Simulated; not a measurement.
KMgH3, 5 atoms in the cell. The typed cell holds 5 atoms: a = 4.025 Å, b = 4.025 Å, c = 4.025 Å, α = 90.00°, β = 90.00°, γ = 90.00°.  The cell isn't the ideal one: atoms moved at random, drawn with an rms of 0.05 Å.

- Program: an electronic-structure code
- Task: single point
- Functional: PBE
- Potentials or basis: built-in PAW
- Cutoff: 420 eV (not typed: the program's choice for these potentials)
- k mesh: 7 × 7 × 7
- Occupations: fermi-dirac, width 0.05 eV
- Spin: no spin polarisation

Potentials or basis: built-in PAW.

Command:

```bash
$ dft run input.yaml --threads 2 --pin off --max-ram 5120MiB --backend cpu --events-out ev --progress --plain --runs-dir out
```

Hardware: 2 threads of Arm Neoverse N1 (shared host).

Task: Estimate the wall time of this run.

Result: Wall time 13 s on 2 threads of Arm Neoverse N1 (shared host), peak memory 0.46 GiB. Counts: scf iterations 6, plane waves 1309, k points 172, bands 16.
